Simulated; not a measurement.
## TiPd3: what symmetry allows forces and stress to be

```
Ti Pd
1.0
     3.90202    0.00000    0.00000
     0.00000    3.78742    0.00000
     0.00000    0.00000    3.78742
Ti Pd
1 3
Direct
  0.00000 0.00000 0.00000
  0.00000 0.50000 0.50000
  0.51111 0.00000 0.50000
  0.48889 0.50000 0.00000
```

Computed with DFT PBE, scalar-relativistic, plane waves, PAW.

Settings: cutoff 420 eV, Γ-centred mesh 10×10×10 on the computed 4-atom cell, Gaussian smearing of 0.10 eV; no spin polarisation.

This distorted cell has space group P-4m2, with 8 operations.

Without a calculation: in which directions can each atom feel a force?

A force must be left unchanged by every operation that keeps its atom in place, so it lies in the space that those operations leave fixed. Atoms that the group maps onto each other feel forces of one size.
```tsv
atom	site symmetry	operations at the site	equivalent to atom	allowed force (Cartesian)
Ti1	-4m2	8	1	none
Pd2	-4m2	8	2	none
Pd3	2mm.	4	3	along (1.00, 0.00, 0.00)
Pd4	2mm.	4	3	along (1.00, 0.00, 0.00)
```

That leaves 1 independent force component of 12. A relaxation in this cell that keeps the symmetry moves the atoms in these directions alone.

And the stress tensor?

It must be invariant under the point group, which leaves 2 independent components: yz, xz, xy vanish; yy = zz.

Do the computed values obey this?

Yes. Forces (eV/Å):
```
Ti1  0.000  0.000  0.000
Pd2  0.000  0.000  0.000
Pd3 -0.372  0.000  0.000
Pd4  0.372  0.000  0.000
```

Stress (GPa, compression positive, xx yy zz yz xz xy): 14.04 18.60 18.60 0.00 0.00 0.00. The program imposes the same operations on density, forces and stress, so this confirms the analysis and is no independent test of the calculation.

Cost: the PBE single point behind this (4 atoms in its input) took 6.1 s of wall time on one thread (processor not recorded). The program was a development build.
